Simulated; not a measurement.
Space group I4/mcm (No. 140). a = 6.807 Å, b = 6.807 Å, c = 5.918 Å, α = 90.00°, β = 90.00°, γ = 90.00°
```csv
atom,site,symmetry,x,y,z
Rh,4a,422,0.0000,0.0000,0.2500
Pb,8h,m.2m,0.1657,0.6657,0.0000
```

Equation of state of this RhPb2 structure (not necessarily the ground state), with shape and atoms relaxed at each volume where symmetry leaves them free. It has no gap at any of these volumes. Level of theory: DFT PBE, scalar-relativistic, plane waves, PAW.

Cutoff 420 eV; k points 8×8×8 on the computed 6-atom cell (Γ-centred); Gaussian smearing, width 0.10 eV; no spin polarisation.

```json
{"V (Å³/atom)": "20.112", "E − E(largest V) (meV/atom)": "60.54", "P (GPa)": "14.43"}
{"V (Å³/atom)": "20.798", "E − E(largest V) (meV/atom)": "9.35", "P (GPa)": "9.72"}
{"V (Å³/atom)": "21.483", "E − E(largest V) (meV/atom)": "-23.53", "P (GPa)": "5.84"}
{"V (Å³/atom)": "22.169", "E − E(largest V) (meV/atom)": "-41.35", "P (GPa)": "2.65"}
{"V (Å³/atom)": "22.855", "E − E(largest V) (meV/atom)": "-46.74", "P (GPa)": "0.00"}
{"V (Å³/atom)": "23.540", "E − E(largest V) (meV/atom)": "-41.86", "P (GPa)": "-2.18"}
{"V (Å³/atom)": "24.226", "E − E(largest V) (meV/atom)": "-28.48", "P (GPa)": "-3.98"}
{"V (Å³/atom)": "25.140", "E − E(largest V) (meV/atom)": "0.00", "P (GPa)": "-5.87"}
```

**Question.** Fit a third-order Birch–Murnaghan equation to E(V).

**Answer.** V0 = 22.85 Å³/atom, B0 = 80 GPa, B0' = 5.4.

Spin-orbit coupling is left out, which matters for the bands of heavy elements.

Cost: 8 runs of about 16 core-minutes in all, on Arm Neoverse V1 (shared hosts).